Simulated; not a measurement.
This run on ScS needs a look.

input.yaml

```yaml
crystal:
  lattice:
    - [0.0, 2.583, 2.583]
    - [2.583, 0.0, 2.583]
    - [2.583, 2.583, 0.0]
  atoms:
    - { symbol: Sc, position: [0.499281, 0.493969, 0.498553] }
    - { symbol: S, position: [0.006284, -0.018121, 0.006463] }
kpoints:
  mp_grid: { grid: [7, 7, 7] }
scf:
  occupations: { method: fermi_dirac, width: 0.05 }
  max_iter: 50
hamiltonian:
  xc: lda
  pseudopotentials: { kind: all_electron, datasets: crystal }
  hubbard:
    sites: [{ species: Sc, l: d, u_eff: 4.5 }]
    double_counting: fll
    projectors: augmentation-sphere
output:
  forces: true
  stress: true
relax:
  f_tol: 0.01
  max_steps: 60
accuracy: "yes please"
```

Potentials or basis: all-electron PAW datasets made for the crystal.

Run with:

```sh
$ dft run input.yaml --threads 1 --pin off --max-ram 2560MiB --backend cpu --events-out ev --progress --plain --runs-dir out
```

Output:

```text
Error: YAML parse error: error: line 27 column 1: unknown variant `yes please`, expected one of low, medium, high
  --> <input>:27:1
   |
25 |   f_tol: 0.01
26 |   max_steps: 60
27 | accuracy: "yes please"
   | ^ unknown variant `yes please`, expected one of low, medium, high
```

Task: What happened, and what is wrong with the input?

Result: The program refused the input. The input holds a flaw that was put in on purpose: a value of the wrong type (accuracy = yes please).

Cost: the LDA+U relaxation behind this (2 atoms in its input) lasted 0.05 s of wall time on one thread of Intel Xeon Platinum 8488C (Sapphire Rapids). The host was shared, and the program was a development build.
